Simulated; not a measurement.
# ZnSiAs2: relaxation and set-up runs, part 2 of 3

Aim: relax ZnSiAs2, then run the references that a scan would need.

DFT PBE, scalar-relativistic, plane waves, PAW.

### Step 3. Full relaxation

input.yaml reads:

```yaml
crystal:
  lattice:
    - [-2.8034814401, 2.8034814401, 5.4693400406]
    - [2.8034814401, -2.8034814401, 5.4693400406]
    - [2.8034814401, 2.8034814401, -5.4693400406]
  atoms:
    - { symbol: Zn, position: [0.0, 0.0, 0.0] }
    - { symbol: Zn, position: [0.75, 0.25, 0.5] }
    - { symbol: Si, position: [0.5, 0.5, 0.0] }
    - { symbol: Si, position: [0.25, 0.75, 0.5] }
    - { symbol: As, position: [0.875, 0.86220828, 0.48720828] }
    - { symbol: As, position: [0.13779172, 0.625, 0.01279172] }
    - { symbol: As, position: [0.61220828, 0.125, 0.98720828] }
    - { symbol: As, position: [0.375, 0.38779172, 0.51279172] }
basis:
  ecutwfc: 520.0
kpoints:
  mp_grid: { grid: [8, 8, 8] }
hamiltonian:
  xc: pbe
scf:
  occupations: { method: gaussian, width: 0.02 }
output:
  forces: true
  stress: true
  eigenvalues: true
  write_density: true
  write_potential: true
  elf: true
  volumetric_format: npy
relax:
  adjacent_minimum: "off"
  f_tol: 0.005
  max_steps: 80
  cell: { stress_tol: 0.05 }
```

Run with:

```sh
> dft run input.yaml --threads 2 --pin off --max-ram 4096MiB --backend cpu --events-out ev --progress --plain --runs-dir out
```

Log:

```text
Warning: RAYON_NUM_THREADS=2 ignored (pool sized by the plan → 2); use --threads N
Engine: dft, aarch64-unknown-linux-gnu
Pseudopotentials: kind: paw
Pseudopotential: Zn, paw, valence charge 12, recommended cutoff 420 eV (normal), Zn.paw
Pseudopotential: Si, paw, valence charge 4, recommended cutoff 420 eV (normal), Si.paw
Pseudopotential: As, paw, valence charge 15, recommended cutoff 420 eV (normal), As.paw
Functional definition: PBE
  parameter kappa = 0.804
  parameter beta = 0.06672455060314922
  exchange = pbe_x(kappa = kappa, mu = beta*pi^2/3)
  correlation = pbe_c(beta = beta)
Crystal: 8 atoms, lattice volume = 171.945 Å³
Basis set: ecut = 520 eV, 4653 PW (Γ), exchange–correlation on 108×108×108 points (8 copies of the dense FFT grid, shifted against one another)
Bands: 56, of which v1, the nominal top of the filled ones, is band 46 counted from 1 (45 counted from 0)
Symmetry: 8 space group operations
Space group: I-42d (ITA 122), of the structure as read, at distance tolerance 5.6e-5 Å
k-points: 59 of 512 (time reversal used)
Non-local potential: Zn, projectors of the file, l = 0: 2, l = 1: 2, l = 2: 3, l = 3: 1
Non-local potential: Si, projectors of the file, l = 0: 2, l = 1: 2, l = 2: 2
Non-local potential: As, projectors of the file, l = 0: 2, l = 1: 2, l = 2: 3, l = 3: 1
PAW form: soft (Blöchl's): semilocal exchange-correlation on the pseudo side does not see the compensation charge
PAW one-centre angular grid: Zn, 590 points (default); XC on 64 Gauss nodes
PAW one-centre angular grid: Si, 110 points (default); XC on 64 Gauss nodes
PAW one-centre angular grid: As, 590 points (default); XC on 64 Gauss nodes
Initial density: superposition of atomic densities (neutral atoms: chi_scale 0, normalization atom), corrected by the library's trained network
Initial wavefunctions: pseudopotential atomic-orbital guess
Functional: x = pbe(κ = 0.804, μ = 0.2195149727645171), c = pbe(β = 0.06672455060314922)
SCF iter   1: F=—  HF=-27335.794485 eV  |F-HF|=—  |Δ(HF+E_count)|=         —  Δρ=1.08e-3  dr2=2.01e-3  ethr=1.77e-3  ⟨swp⟩=6.9  Hψ=13545  notcnv=0  defer=5
preconditioner: auto → Resta (q_TF=auto, 2.458 Å⁻¹)  ε∞=5.5  [insulator: Δε(μ)=1.130 eV  Ē_g=9.585 eV  σ=0.020 eV  W_gap=1.00  n_scr=36 (ndim 8)  ℏωp=20.4 eV  f_vac=0.029  D(μ)=0.00/eV (n_scr^D=0)  ε∞_Penn≈5.5]
SCF iter   2: F=—  HF=-27335.793455 eV  |F-HF|=—  |Δ(HF+E_count)|=   1.03e-3  Δρ=6.03e-4  dr2=6.21e-4  ethr=2.18e-6  ⟨swp⟩=2.1  Hψ=6791  notcnv=0  defer=184
SCF iter   3: F=—  HF=-27335.793548 eV  |F-HF|=—  |Δ(HF+E_count)|=   9.35e-5  Δρ=3.01e-4  dr2=1.05e-4  ethr=6.75e-7  ⟨swp⟩=2.0  Hψ=5790  notcnv=0  defer=184
SCF iter   4: F=—  HF=-27335.793468 eV  |F-HF|=—  |Δ(HF+E_count)|=   8.00e-5  Δρ=9.86e-5  dr2=1.98e-5  ethr=1.14e-7  ⟨swp⟩=2.0  Hψ=5790  notcnv=0  defer=184
SCF iter   5: F=—  HF=-27335.793506 eV  |F-HF|=—  |Δ(HF+E_count)|=   3.84e-5  Δρ=8.84e-5  dr2=1.15e-5  ethr=2.16e-8  ⟨swp⟩=2.0  Hψ=5790  notcnv=0  defer=184
SCF iter   6: F=—  HF=-27335.793504 eV  |F-HF|=—  |Δ(HF+E_count)|=   2.29e-6  Δρ=2.47e-5  dr2=1.55e-6  ethr=1.25e-8  ⟨swp⟩=3.0  Hψ=5790  notcnv=0  defer=184
SCF iter   7: F=-27335.793506 eV  HF=-27335.793506 eV  |F-HF|=1.09e-7  |Δ(HF+E_count)|=   1.55e-6  Δρ=6.56e-6  dr2=5.59e-8  ethr=1.09e-10  ⟨swp⟩=11.6  Hψ=24557  notcnv=0
SCF 1 converged in 7 iterations: F = -27335.793506 eV  dr2 = 5.59e-8
relax step   1: F+E_penalty+E_count = -27335.79350582 eV  Δ(F+E_penalty+E_count) = +0.000e0 eV  max|allowed force component| = 4.228e-2 eV/Å  Δτ_max = 0.0000 Å  P = +2.316 GPa  Ω = 171.945 Å³  (7 SCF iters, dr2 threshold 1.00e-7 eV, accepted)
Crystal: 8 atoms, lattice volume = 176.208 Å³
Basis set: ecut = 520 eV, 4805 PW (Γ), exchange–correlation on 108×108×108 points (8 copies of the dense FFT grid, shifted against one another)
Initial density: handed on by an earlier stage of this run
Initial wavefunctions: those handed on with the density
iter 1 solved again at ethr=2.76e-6 eV; its pass at ethr=3.10e-3 eV (dr2=2.54e-3 eV) is discarded
SCF iter   1: F=—  HF=-27335.830608 eV  |F-HF|=—  |Δ(HF+E_count)|=         —  Δρ=1.23e-3  dr2=2.57e-3  ethr=2.76e-6  ⟨swp⟩=2.6  Hψ=17508  notcnv=0
preconditioner: auto → Resta (q_TF=auto, 2.448 Å⁻¹)  ε∞=5.5  [insulator: Δε(μ)=0.952 eV  Ē_g=9.478 eV  σ=0.020 eV  W_gap=1.00  n_scr=36 (ndim 8)  ℏωp=20.2 eV  f_vac=0.035  D(μ)=0.00/eV (n_scr^D=0)  ε∞_Penn≈5.5]
SCF iter   2: F=—  HF=-27335.830320 eV  |F-HF|=—  |Δ(HF+E_count)|=   2.88e-4  Δρ=6.58e-4  dr2=9.65e-4  ethr=2.76e-6  ⟨swp⟩=2.0  Hψ=3831  notcnv=0
SCF iter   3: F=—  HF=-27335.830443 eV  |F-HF|=—  |Δ(HF+E_count)|=   1.23e-4  Δρ=5.86e-4  dr2=3.75e-4  ethr=1.05e-6  ⟨swp⟩=2.0  Hψ=4683  notcnv=0
SCF iter   4: F=—  HF=-27335.830309 eV  |F-HF|=—  |Δ(HF+E_count)|=   1.34e-4  Δρ=1.21e-4  dr2=3.20e-5  ethr=4.07e-7  ⟨swp⟩=2.0  Hψ=4602  notcnv=0
SCF iter   5: F=—  HF=-27335.830331 eV  |F-HF|=—  |Δ(HF+E_count)|=   2.22e-5  Δρ=3.83e-5  dr2=3.54e-6  ethr=3.48e-8  ⟨swp⟩=2.0  Hψ=4838  notcnv=0
SCF iter   6: F=-27335.830336 eV  HF=-27335.830335 eV  |F-HF|=7.11e-7  |Δ(HF+E_count)|=   4.01e-6  Δρ=1.48e-5  dr2=4.32e-7  ethr=8.70e-10  ⟨swp⟩=11.1  Hψ=31586  notcnv=0
SCF 2 converged in 6 iterations: F = -27335.830336 eV  dr2 = 4.32e-7
relax step   2: F+E_penalty+E_count = -27335.83033554 eV  Δ(F+E_penalty+E_count) = -3.683e-2 eV  max|allowed force component| = 1.113e-2 eV/Å  Δτ_max = 0.0004 Å  P = +0.510 GPa  Ω = 176.208 Å³  energy of the carried Pulay correction = -1.838e-4 eV  (6 SCF iters, dr2 threshold 8.00e-7 eV, accepted)
Crystal: 8 atoms, lattice volume = 177.445 Å³
iter 1 solved again at ethr=2.70e-7 eV; its pass at ethr=3.10e-3 eV (dr2=2.48e-4 eV) is discarded
SCF iter   1: F=—  HF=-27335.832389 eV  |F-HF|=—  |Δ(HF+E_count)|=         —  Δρ=3.40e-4  dr2=2.06e-4  ethr=2.70e-7  ⟨swp⟩=3.0  Hψ=14485  notcnv=0
preconditioner: auto → Resta (q_TF=auto, 2.445 Å⁻¹)  ε∞=5.5  [insulator: Δε(μ)=0.894 eV  Ē_g=9.442 eV  σ=0.020 eV  W_gap=1.00  n_scr=36 (ndim 8)  ℏωp=20.1 eV  f_vac=0.034  D(μ)=0.00/eV (n_scr^D=0)  ε∞_Penn≈5.5]
SCF iter   2: F=—  HF=-27335.832370 eV  |F-HF|=—  |Δ(HF+E_count)|=   1.89e-5  Δρ=1.88e-4  dr2=8.10e-5  ethr=2.24e-7  ⟨swp⟩=2.2  Hψ=3836  notcnv=0
SCF iter   3: F=—  HF=-27335.832382 eV  |F-HF|=—  |Δ(HF+E_count)|=   1.24e-5  Δρ=1.57e-4  dr2=2.76e-5  ethr=8.80e-8  ⟨swp⟩=2.0  Hψ=4601  notcnv=0
SCF iter   4: F=—  HF=-27335.832371 eV  |F-HF|=—  |Δ(HF+E_count)|=   1.15e-5  Δρ=3.67e-5  dr2=2.64e-6  ethr=3.00e-8  ⟨swp⟩=2.0  Hψ=4654  notcnv=0
SCF iter   5: F=-27335.832373 eV  HF=-27335.832372 eV  |F-HF|=3.40e-7  |Δ(HF+E_count)|=   1.77e-6  Δρ=1.26e-5  dr2=3.65e-7  ethr=7.64e-10  ⟨swp⟩=11.7  Hψ=31271  notcnv=0
SCF 3 converged in 5 iterations: F = -27335.832373 eV  dr2 = 3.65e-7
relax step   3: F+E_penalty+E_count = -27335.83237275 eV  Δ(F+E_penalty+E_count) = -2.037e-3 eV  max|allowed force component| = 1.439e-3 eV/Å  Δτ_max = 0.0001 Å  P = +0.028 GPa  Ω = 177.445 Å³  energy of the carried Pulay correction = -2.363e-4 eV  (5 SCF iters, dr2 threshold 7.03e-7 eV, accepted)
Initial wavefunctions: pseudopotential atomic-orbital guess (no wavefunctions were taken with the density)
iter 1 solved again at ethr=6.27e-8 eV; its pass at ethr=3.10e-3 eV (dr2=5.77e-5 eV) is discarded
SCF iter   1: F=—  HF=-27335.832216 eV  |F-HF|=—  |Δ(HF+E_count)|=         —  Δρ=9.58e-5  dr2=6.55e-7  ethr=6.27e-8  ⟨swp⟩=3.2  Hψ=21396  notcnv=0
preconditioner: auto → Resta (q_TF=auto, 2.445 Å⁻¹)  ε∞=5.5  [insulator: Δε(μ)=0.893 eV  Ē_g=9.440 eV  σ=0.020 eV  W_gap=1.00  n_scr=36 (ndim 8)  ℏωp=20.1 eV  f_vac=0.033  D(μ)=0.00/eV (n_scr^D=0)  ε∞_Penn≈5.5]
SCF iter   2: F=—  HF=-27335.832533 eV  |F-HF|=—  |Δ(HF+E_count)|=   3.17e-4  Δρ=4.98e-5  dr2=3.38e-7  ethr=7.12e-10  ⟨swp⟩=2.0  Hψ=6018  notcnv=0
SCF iter   3: F=—  HF=-27335.832628 eV  |F-HF|=—  |Δ(HF+E_count)|=   9.50e-5  Δρ=1.10e-5  dr2=8.26e-8  ethr=3.67e-10  ⟨swp⟩=2.0  Hψ=4810  notcnv=0
SCF iter   4: F=—  HF=-27335.832631 eV  |F-HF|=—  |Δ(HF+E_count)|=   3.39e-6  Δρ=4.38e-6  dr2=1.79e-8  ethr=8.98e-11  ⟨swp⟩=2.0  Hψ=4810  notcnv=0
SCF iter   5: F=—  HF=-27335.832631 eV  |F-HF|=—  |Δ(HF+E_count)|=   1.78e-7  Δρ=2.88e-6  dr2=6.27e-9  ethr=1.95e-11  ⟨swp⟩=3.0  Hψ=6018  notcnv=0
SCF iter   6: F=—  HF=-27335.832632 eV  |F-HF|=—  |Δ(HF+E_count)|=   2.59e-7  Δρ=5.16e-7  dr2=5.44e-10  ethr=6.82e-12  ⟨swp⟩=2.0  Hψ=4838  notcnv=0
SCF iter   7: F=-27335.832632 eV  HF=-27335.832632 eV  |F-HF|=1.09e-10  |Δ(HF+E_count)|=   4.58e-9  Δρ=8.28e-8  dr2=1.10e-11  ethr=1.00e-12  ⟨swp⟩=4.0  Hψ=16462  notcnv=0
SCF 4 converged in 7 iterations: F = -27335.832632 eV  dr2 = 1.10e-11
relax step   4: F+E_penalty+E_count = -27335.83263165 eV  Δ(F+E_penalty+E_count) = -2.589e-4 eV  max|allowed force component| = 1.474e-3 eV/Å  Δτ_max = 0.0000 Å  P = +0.029 GPa  Ω = 177.445 Å³  stress off target by 3.57e-2 GPa  SCF on the basis re-selected at this cell (its energy is not comparable with the rows above)  (7 SCF iters)
basis re-selected at this cell: Δ(F+E_penalty+E_count) = -2.589e-4 eV, ΔP = +0.002 GPa vs the last step (what re-selecting the basis moved, of the pressure what is left beyond the Pulay correction that the steps carried, after the strain that the cell walked since its last selection, with what the two solves' SCF thresholds leave and, on support functions, any second-order correction that the steps lacked; it is no measure of the basis error at this ecutwfc). This SCF's stress stands 3.57e-2 GPa from its target on what of the cell is left free (relax.cell.stress_tol is 5.00e-2 GPa) and its largest allowed force component is 1.47e-3 eV/Å (relax.f_tol is 5.00e-3 eV/Å): within both
SCF converged after 7 iterations
Free energy (F): -27335.832632 eV
Harris-Foulkes:  -27335.832632 eV  (|F-HF|=1.09e-10)
Internal energy: -27335.832632 eV  (E = F + TS)
E sigma→0 (E₀):  -27335.832632 eV
Fermi energy:    7.990772 eV
--- Per-component energies (eV) ---
  E_band       = -1019.617803
  E_kinetic    = 754.086901
  E_local      = -11881.349384  (includes V_loc(G=0)·N_el)
  E_nonlocal   = -1405.664663
  E_hartree    = 5947.902867
  E_xc         = -701.353880
  E_vxc        = -514.112999  (∫ρ·V_xc dr)
  E_paw        = -12020.353033  (= ΣΔE_a)
  E_vpaw       = 131.616256  (= ΣTr[D̂ρ^β])
  E_aug_tail   = 0.000020  (compensation charges beyond the density's cutoff)
  E_ewald      = -8029.101460
  E_smearing   = -0.000000  (= −TS)
  E_closure    = -0.000000  (closes the sum)
  Σ components = -27335.832632   (vs F -27335.832632, Δ=0.00e0)
--- Forces (eV/Å), atoms counted from 1 ---
  atom   1  Zn     0.00000000     0.00000000    -0.00000000
  atom   2  Zn     0.00000000    -0.00000000    -0.00000000
  atom   3  Si    -0.00000000     0.00000000     0.00000000
  atom   4  Si     0.00000000    -0.00000000     0.00000000
  atom   5  As    -0.00147395    -0.00000000     0.00000000
  atom   6  As     0.00000000     0.00147395     0.00000000
  atom   7  As    -0.00000000    -0.00147395    -0.00000000
  atom   8  As     0.00147395     0.00000000     0.00000000
  max |Σ_I F_I| component: 3.69e-17 eV/Å
--- Stress (GPa, compression-positive) ---
        0.026303       0.000000       0.000000
        0.000000       0.026303      -0.000000
        0.000000      -0.000000       0.035723
  P = ⅓ Tr σ = 0.0294 GPa (0.294 kbar)
--- Band table (eV; the first three rows and the last of 59) ---
  k-point 0: bands = ["-27.6673", "-27.6662", "-27.6660", "-27.6660", "-27.6653", "-27.6653", "-27.6644", "-27.6644", "-27.6099", "-27.6091", "-27.6090", "-27.6090", "-27.5858", "-27.5853", "-27.5842", "-27.5842", "-27.5724", "-27.5723", "-27.5722", "-27.5722", "-5.3867", "-3.0697", "-3.0697", "-3.0551", "-0.8781", "0.6745", "0.7074", "0.7074", "0.7519", "0.8238", "0.8306", "0.8383", "0.9239", "0.9239", "0.9306", "1.1659", "2.8143", "3.4839", "3.4839", "3.7227", "4.0917", "5.2302", "5.2302", "7.4091", "7.4091", "7.5445", "8.4370", "8.7540", "9.2733", "10.4703", "10.4703", "10.7393", "12.2790", "12.2790", "12.3286", "12.5955"]
  k-point 1: bands = ["-27.6672", "-27.6662", "-27.6660", "-27.6659", "-27.6653", "-27.6653", "-27.6645", "-27.6645", "-27.6099", "-27.6091", "-27.6090", "-27.6090", "-27.5857", "-27.5852", "-27.5843", "-27.5843", "-27.5724", "-27.5724", "-27.5722", "-27.5722", "-5.2915", "-3.2201", "-3.1606", "-3.0593", "-0.7390", "0.6105", "0.6814", "0.7069", "0.7616", "0.7996", "0.8162", "0.8472", "0.8761", "0.9411", "0.9475", "1.2824", "2.7792", "3.4737", "3.4879", "4.0550", "4.1225", "5.1535", "5.3992", "6.2399", "7.1514", "7.3603", "9.0262", "9.2692", "10.0029", "10.4435", "10.6256", "11.1864", "11.6131", "11.8468", "12.3236", "12.7662"]
  k-point 2: bands = ["-27.6670", "-27.6663", "-27.6660", "-27.6658", "-27.6653", "-27.6653", "-27.6647", "-27.6646", "-27.6097", "-27.6091", "-27.6091", "-27.6091", "-27.5854", "-27.5851", "-27.5845", "-27.5845", "-27.5725", "-27.5725", "-27.5721", "-27.5721", "-5.0214", "-3.5364", "-3.3488", "-3.1153", "-0.4229", "0.4871", "0.6873", "0.7051", "0.7683", "0.7847", "0.8024", "0.8387", "0.8614", "0.9186", "0.9699", "1.2490", "2.5581", "3.3396", "4.0271", "4.3630", "4.5403", "4.7960", "5.5828", "5.9807", "6.3754", "7.2161", "9.3480", "9.6528", "10.1745", "10.8985", "11.1869", "11.2554", "11.8664", "11.8976", "12.2500", "12.7207"]
  k-point 58: bands = ["-27.6673", "-27.6673", "-27.6653", "-27.6653", "-27.6651", "-27.6651", "-27.6647", "-27.6647", "-27.6095", "-27.6095", "-27.6090", "-27.6090", "-27.5855", "-27.5855", "-27.5842", "-27.5842", "-27.5723", "-27.5723", "-27.5723", "-27.5723", "-4.5442", "-4.5442", "-3.0970", "-3.0970", "0.1705", "0.1705", "0.7359", "0.7359", "0.7431", "0.7431", "0.8235", "0.8235", "0.8602", "0.8602", "1.0902", "1.0902", "3.7099", "3.7099", "4.0979", "4.0979", "5.1324", "5.1324", "5.6631", "5.6631", "6.4003", "6.4003", "8.9129", "8.9129", "9.0506", "9.0506", "9.8985", "9.8985", "10.9152", "10.9152", "13.5487", "13.5487"]
--- Relaxed structure (3 steps of the walk, 3 accepted, 1 SCFs on fresh bases) ---
  F+E_penalty+E_count = -27335.83263165 eV   max|allowed force component| = 1.474e-3 eV/Å   (the final SCF, on the basis selected at the relaxed cell)
  cell:  # Å, volume = 177.4450 Å³
    - [-2.834179389074696, 2.834179389074696, 5.522670291647564]
    - [2.834179389074696, -2.834179389074696, 5.522670291647564]
    - [2.834179389074696, 2.834179389074696, -5.522670291647564]
  atoms:
    - { symbol: Zn, position: [2.1149526963042706e-21, 1.2085443978888246e-21, 3.3234970941930714e-21] }
    - { symbol: Zn, position: [0.7499999999999999, 0.25000000000000006, 0.49999999999999994] }
    - { symbol: Si, position: [0.5, 0.5, 3.323497094193986e-21] }
    - { symbol: Si, position: [0.25000000000000006, 0.7499999999999999, 0.49999999999999994] }
    - { symbol: As, position: [0.8749999999999999, 0.8621484078087487, 0.4871484078087488] }
    - { symbol: As, position: [0.13785159219125112, 0.625, 0.012851592191251177] }
    - { symbol: As, position: [0.6121484078087487, 0.12500000000000003, 0.9871484078087487] }
    - { symbol: As, position: [0.375, 0.3878515921912511, 0.5128515921912511] }
```

Wall time 2.9 min (2 threads of Arm Neoverse V2, shared host); peak memory 0.93 GiB.

Relaxation path:

```csv
step,E - E(step 1) (eV/cell),largest force component (eV/Å),pressure (GPa),volume (Å³)
1,0.0000,0.0423,2.32,171.95
2,-0.0368,0.0111,0.51,176.21
3,-0.0389,0.0014,0.03,177.44
4,-0.0391,0.0015,0.03,177.44
```

Step 1 is the start. Step 4 repeats the geometry before it on a plane-wave basis chosen anew for that cell, so its energy need not be comparable with the rows above.

Lengths and angles in the start's conventional setting:

|  | before | after | change |
| --- | --- | --- | --- |
| a (Å) | 5.607 | 5.668 | +1.1 % |
| b (Å) | 5.607 | 5.668 | +1.1 % |
| c (Å) | 10.939 | 11.045 | +1.0 % |
| volume (Å³/atom) | 21.49 | 22.18 | +3.2 % |
| shortest distance (Å) | 2.367 | 2.392 | +1.0 % |
| space group (0.01 Å) | I-42d | I-42d | same |

Forces and stress were held to the start's 8 operations: a distortion of lower symmetry was not tested.

The maps below are laid out on this run's own conventional cell (a, b, c = 5.668, 5.668, 11.045 Å).

Density in a lattice plane of the grid's cell (edges 5.67 and 11.05 Å, at 0.000 of the third edge), which holds Zn and Si.

Values in e/Å³, 12 rows by 6 columns:
```
 0.45  0.17  0.08  0.05  0.08  0.17
 0.05  0.08  0.17  0.45  0.18  0.08
 0.02  0.05  0.38 44.62  0.38  0.05
 0.06  0.11  0.20  0.45  0.20  0.11
 0.32  0.23  0.09  0.05  0.09  0.23
 0.05  0.32  0.05  0.02  0.05  0.32
 0.32  0.26  0.12  0.06  0.12  0.26
 0.06  0.12  0.26  0.32  0.26  0.12
 0.02  0.05  0.32  0.05  0.32  0.05
 0.05  0.09  0.23  0.32  0.23  0.09
 0.45  0.20  0.11  0.06  0.11  0.20
45.84  0.38  0.05  0.02  0.05  0.38
```
Columns run along the first of these edges and rows up along the second, over one cell in 6 and 12 even steps from the bottom left corner. Atoms in the plane (fractional): Zn at (0.00, 0.00), Zn at (0.50, 0.75), Si at (0.00, 0.50), Si at (0.50, 0.25).

ELF in the same plane.

Ten even steps from '0' (0.00) to '9' (0.76):
```
012310001321
224542124542
124542224542
001321012310
001220002210
013421012431
235753235753
777542124577
478410001487
748410001484
489621012698
788653235688
235688788653
012698489621
001484748410
001487478410
124577777542
235753235753
012431013421
002210001220
```
Columns run along the first of these edges and rows up along the second, over one cell in 12 and 20 even steps from the bottom left corner. Atoms in the plane (fractional): Zn at (0.00, 0.00), Zn at (0.50, 0.75), Si at (0.00, 0.50), Si at (0.50, 0.25).

Both are smooth fields of the valence electrons: close to the nuclei they are not physical.

Maxima of ELF outside the ion cores: 0.91 on the Si–As line, 1.0 Å from Si; 0.78 on the As–Zn line, 1.0 Å from As.

### Step 4. Changed: xc_grid 3

input.yaml reads:

```yaml
crystal:
  lattice:
    - [-2.8341793891, 2.8341793891, 5.5226702916]
    - [2.8341793891, -2.8341793891, 5.5226702916]
    - [2.8341793891, 2.8341793891, -5.5226702916]
  atoms:
    - { symbol: Zn, position: [0.0, 0.0, 0.0] }
    - { symbol: Zn, position: [0.75, 0.25, 0.5] }
    - { symbol: Si, position: [0.5, 0.5, 0.0] }
    - { symbol: Si, position: [0.25, 0.75, 0.5] }
    - { symbol: As, position: [0.875, 0.8621484078, 0.4871484078] }
    - { symbol: As, position: [0.1378515922, 0.625, 0.0128515922] }
    - { symbol: As, position: [0.6121484078, 0.125, 0.9871484078] }
    - { symbol: As, position: [0.375, 0.3878515922, 0.5128515922] }
basis:
  ecutwfc: 520.0
  xc_grid: 3
kpoints:
  mp_grid: { grid: [8, 8, 8] }
hamiltonian:
  xc: pbe
scf:
  occupations: { method: gaussian, width: 0.02 }
output:
  forces: true
  eigenvalues: true
  stress: true
```

Run with:

```sh
> dft run input.yaml --threads 2 --pin off --max-ram 4096MiB --backend cpu --events-out ev --progress --plain --runs-dir out
```

Log, shortened:

```text
Warning: RAYON_NUM_THREADS=2 ignored (pool sized by the plan → 2); use --threads N
[...]
[... 5 set-up lines as earlier in the session ...]
[...]
Crystal: 8 atoms, lattice volume = 177.445 Å³
[...]
  atom   5  As    -0.00142987     0.00000000    -0.00000000
  atom   6  As    -0.00000000     0.00142987    -0.00000000
  atom   7  As     0.00000000    -0.00142987     0.00000000
  atom   8  As     0.00142987     0.00000000    -0.00000000
[...]
--- Stress (GPa, compression-positive) ---
        0.026034       0.000000      -0.000000
        0.000000       0.026034      -0.000000
       -0.000000      -0.000000       0.035493
  P = ⅓ Tr σ = 0.0292 GPa (0.292 kbar)
--- Band table (eV; the first three rows and the last of 59) ---
[...]
```

Run time: 37 s. Hardware: 2 threads of Arm Neoverse V2, shared host; peak memory 0.98 GiB.

```csv
run,ending,energy change,pressure (GPa),gap (eV),force (eV/Å),cycles,time
step 3,converged,0,0.0,0.89,0.00,-,2.9 min
variant,converged,0.0 meV/atom,0.0,0.89,0.00,7,37 s
```

Changing the numerical grids hardly moves the energy: 0.0 meV/atom.

(Continued in part 3 of 3.)
